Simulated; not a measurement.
Runs of the program on Sn. The structure is tetragonal, space group I4/mmm (No. 139). The conventional cell has a = 4.058 Å, b = 4.058 Å, c = 3.322 Å, α = 90.00°, β = 90.00°, γ = 90.00°. Around Sn (site symmetry 4/mmm) lie 10 Sn at 3.32 Å. This isn't the form of Sn at room conditions, which is tetragonal (white tin).

| level | gap on the mesh (eV) | pressure (GPa) | relaxed volume (Å³/atom) |
| --- | --- | --- | --- |
| RPBE+D3(BJ) | none | 0.0 | 20.68 |
| PBEsol+D4 | none | 0.0 | 25.54 |
| BLYP+D4 | none | 0.0 | (a) |
| BLYP+D3(BJ) | none | 0.0 | (b) |
| revPBE+D3(BJ) | none | 0.0 | 26.03 |

Alike in all rows: task relaxation of cell and atoms; potentials or basis built-in PAW; no spin polarisation; cell relaxed; k mesh 10 × 10 × 10; cutoff (eV) 420; smearing fermi-dirac 0.05 eV.

Estimate the missing entries.

(a) 28.00; (b) 27.48.

Caveats: the plane-wave basis is chosen anew once the cell has moved, so the energies of steps on either side of that aren't comparable; pairwise dispersion overbinds metals, which lowers pressure and volume; the PAW data sets come from PBE, with cores solved anew for the run's functional, which leaves a small shift of forces and pressure; the volume moved by over 15 % (some runs).

A k mesh can miss the band edges, and the runs leave out spin-orbit coupling on Sn.

A gap of «none» marks a metal or a gap under the smearing width.

Runs at the PBE level aren't shown here.

Wall-clock times: BLYP+D3(BJ) cell relaxation, 4.2 s; revPBE+D3(BJ) cell relaxation, 5.6 s; BLYP+D4 cell relaxation, 6.5 s; PBEsol+D4 cell relaxation, 7.7 s; RPBE+D3(BJ) cell relaxation, 13 s. They ran on 2 threads of Arm Neoverse V1. The times give a sense of scale, and aren't a controlled comparison. The hosts were shared, and the program was a development build.
